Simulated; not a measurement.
## BiSbPt2: energy from the work of forces and stress

```xyz
4
Lattice="4.2759 0.0000 0.0000 -2.1380 3.7031 0.0000 0.0000 0.0000 5.5527" Properties=species:S:1:pos:R:3 pbc="T T T"
Sb    0.0000    2.4687    2.7764
Bi    0.0000    0.0000    0.0000
Pt    2.1380    1.2344    4.1369
Pt    2.1380    1.2344    1.4158
```

All numbers below come from DFT PBE, scalar-relativistic, plane waves, PAW.

Settings: cutoff 420 eV, Γ-centred mesh 12×12×8 on the computed 4-atom cell, Gaussian smearing of 0.10 eV; no spin polarisation.

At the start the stress (GPa, compression positive, xx yy zz yz xz xy) is 3.54 3.54 2.80 0.00 0.00 0.00 and the forces (eV/Å) are Sb1 (0.00, 0.00, 0.00); Bi2 (0.00, 0.00, 0.00); Pt3 (0.00, 0.00, -0.03); Pt4 (0.00, 0.00, 0.03). Each variant moves atoms by u and then strains the cell by ε, so an atom ends at (r + u)(1 + ε); shears are tensor components, each standing twice in ε. The starting volume is 87.92 Å³.

Variant 1: strain (xx yy zz yz xz xy, %) 2.71 2.71 8.71 0.00 0.00 0.00, moves (Å) Pt3 (0.000, 0.000, 0.212); Pt4 (0.000, 0.000, -0.212). There the stress is -5.51 -5.51 -5.62 0.00 0.00 0.00 GPa and the forces (eV/Å) are Sb1 (0.00, 0.00, 0.00); Bi2 (0.00, 0.00, 0.00); Pt3 (0.00, 0.00, -2.36); Pt4 (0.00, 0.00, 2.36).

Variant 2: no strain, moves (Å) Pt4 (0.225, 0.000, 0.000). There the stress is 5.08 4.03 3.56 1.03 -0.74 -0.55 GPa and the forces (eV/Å) are Sb1 (0.60, 0.15, 0.23); Bi2 (0.78, -0.19, -0.27); Pt3 (-0.29, 0.00, -0.04); Pt4 (-1.08, 0.03, 0.08).

Variant 3: strain (xx yy zz yz xz xy, %) 3.44 3.44 -2.56 0.00 0.00 0.00, moves (Å) Pt3 (0.000, 0.000, 0.212); Pt4 (0.000, 0.000, -0.212). There the stress is 0.68 0.68 17.96 0.00 0.00 0.00 GPa and the forces (eV/Å) are Sb1 (0.00, 0.00, 0.00); Bi2 (0.00, 0.00, 0.00); Pt3 (0.00, 0.00, -6.55); Pt4 (0.00, 0.00, 6.55).

Variant 4: strain (xx yy zz yz xz xy, %) -2.75 -2.75 6.25 0.00 0.00 0.00, moves (Å) Pt3 (0.000, 0.000, 0.212); Pt4 (0.000, 0.000, -0.212). There the stress is 8.25 8.25 8.34 0.00 0.00 0.00 GPa and the forces (eV/Å) are Sb1 (0.00, 0.00, 0.00); Bi2 (0.00, 0.00, 0.00); Pt3 (0.00, 0.00, -3.84); Pt4 (0.00, 0.00, 3.84).

Estimate each change of free energy from forces and stresses by the trapezoid rule along the path (r + tu)(1 + tε), t from 0 to 1, and compare with the computed change.

The derivative of the energy along the path is −F·u(1 + tε) for the atoms and −V σ(1 + tε)⁻¹ : ε for the cell, with F, σ and V taken at t (σ positive in compression; 1 eV/Å³ = 160.2 GPa). Averaging t = 0 and t = 1 gives, in meV per atom:
```tsv
variant	work on atoms	work on cell	sum	computed
1	137.7	28.4	166.1	225.3
2	30.4	0.0	30.4	28.8
3	340.0	18.7	358.7	291.1
4	217.7	-0.3	217.4	234.6
```

The rule is exact for a quadratic energy surface and overshoots a term ct³ by c/2, so the difference between the last two columns measures the net anharmonic part along the path (terms of opposite sign can cancel, and the finite basis adds a little): 5 to 26 % here. The largest difference belongs to a path far outside the harmonic range.

Spin–orbit coupling is left out, which can shift energies with elements as heavy as these.

Timing: 5 timed runs behind this (PBE single point; inputs of 4 atoms) took 26 s to 2.5 min of wall time each (median 34 s), on one thread (processor not recorded). The program was a development build.
